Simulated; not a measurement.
## Squeezing and stretching Si₃Mo₅

Reference cell: a structure deposited in the COD whose atoms were relaxed with PBE, the cell held.

Space group I4/mcm (No. 140); a = 9.6200, c = 4.9000 Å.

| site | Wyckoff | site symmetry | x | y | z |
| --- | --- | --- | --- | --- | --- |
| Si1 | 4a | 422 | 0.0000 | 0.0000 | 0.2500 |
| Si3 | 8h | m.2m | 0.6674 | 0.1674 | 0.5000 |
| Mo7 | 4b | -42m | 0.5000 | 0.0000 | 0.7500 |
| Mo9 | 16k | m.. | 0.0767 | 0.2240 | 0.0000 |

One atom of each set is listed; the run and its k-mesh use a cell of 16 atoms with edges of 7.23, 7.23, 7.23 Å.

All values are calculated (DFT, PBE, plane waves and PAW, scalar-relativistic, 420 eV cutoff, Γ-centred 8×8×8 k-points, Fermi–Dirac smearing 0.05 eV), not measured.

The cell is scaled uniformly, and the ions relax again at each size.

| V/V₀ | pressure (GPa) |
| --- | --- |
| 0.94 | 22.4 |
| 0.96 | 15.7 |
| 0.98 | 9.7 |
| 1.00 | 4.2 |
| 1.02 | ? |
| 1.04 | -5.1 |
| 1.06 | -9.0 |

Question: Estimate the row at V/V₀ = 1.02, the equilibrium volume and the bulk modulus.

Answer: pressure (GPa): -0.7. Worked: a parabola in ln(V/V₀) through the other 6 rows gives -0.7 GPa there. It crosses zero pressure at V/V₀ = 1.017, the equilibrium volume of this functional, where the bulk modulus is B = −dP/d ln V = 241 GPa. The shape of the cell is held, so in this non-cubic crystal both values are those of uniform scaling, and B is an upper bound to the hydrostatic one.

Time and hardware: 7 timed runs behind this (inputs of 16 atoms) took 31 to 54 s of wall time each (median 34 s), on 4 threads of Intel Xeon Platinum 8375C (Ice Lake). Launch command: `dft run input.yaml --threads 4 --pin off --max-ram 8192MiB --backend cpu --events-out ev --progress --plain --runs-dir out`. The hosts were shared, and the program was a development build.
